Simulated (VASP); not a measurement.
LaInPt:

```
La In Pt
1.0
     7.72094    0.00000    0.00000
    -3.86047    6.68653    0.00000
     0.00000    0.00000    4.18450
La In Pt
3 3 3
Direct
  0.41395 0.41395 0.50000
  0.00000 0.58605 0.50000
  0.58605 0.00000 0.50000
  0.75507 0.75507 0.00000
  0.24493 0.00000 0.00000
  0.00000 0.24493 0.00000
  0.66667 0.33333 0.00000
  0.33333 0.66667 0.00000
  0.00000 0.00000 0.50000
```

The cell is a database's computed one.

```yaml
Program: VASP 6.6.1
Task: relaxation of cell and atoms
Functional: LDA
Potentials_or_basis: VASP PAW LDA potentials, release 64 (La, In_d, Pt)
Cutoff: 600 eV
k_mesh: 6 × 6 × 9
Occupations: methfessel-paxton, width 0.1 eV
Spin: no spin polarisation
```

At the start: pressure -5.4 GPa; volume 24.00 Å³/atom.

Task: Where does the relaxation end?

Result: Over 12 steps the energy falls by 24.7 meV/atom and the volume is 22.63 Å³/atom (-5.7 %); space group P-62m (No. 189, to 0.05 Å).

The path:
| step | energy change (eV) | largest force (eV/Å) | pressure (GPa) | volume (Å³) |
| --- | --- | --- | --- | --- |
| 1 | 0.0000 | 0.0453 | -5.43 | 216.03 |
| 2 | 0.0585 | 0.2871 | 7.70 | 191.60 |
| 3 | -0.2182 | 0.1485 | -0.06 | 203.98 |
| 4 | -0.2182 | 0.1502 | 0.07 | 203.74 |
| 5 | -0.2209 | 0.0793 | 0.06 | 203.66 |
| 6 | -0.2219 | 0.0380 | 0.07 | 203.57 |
| 7 | -0.2219 | 0.0386 | 0.07 | 203.57 |
| 8 | -0.2221 | 0.0289 | -0.09 | 203.88 |
| 9 | -0.2221 | 0.0273 | -0.09 | 203.89 |
| 10 | -0.2223 | 0.0158 | -0.05 | 203.81 |
| 11 | -0.2223 | 0.0106 | -0.03 | 203.77 |
| 12 | -0.2224 | 0.0097 | 0.02 | 203.67 |

Final structure:
```
CELL_PARAMETERS angstrom
7.55789 0.00000 0.00000
-3.77895 6.54533 0.00000
0.00000 0.00000 4.11722
ATOMIC_POSITIONS crystal
La 0.41306 0.41306 0.50000
La 0.00000 0.58694 0.50000
La 0.58694 0.00000 0.50000
In 0.75298 0.75298 0.00000
In 0.24702 0.00000 0.00000
In 0.00000 0.24702 0.00000
Pt 0.66667 0.33333 0.00000
Pt 0.33333 0.66667 0.00000
Pt 0.00000 0.00000 0.50000
```

The LDA cell relaxation behind this (9 atoms in its input) took 27 min (wall time) on 4 MPI ranks of AMD EPYC 7R13 (Zen 3). The command was `mpirun -np 4 vasp_std > vasp.out`. The host was shared, so the time is rough.
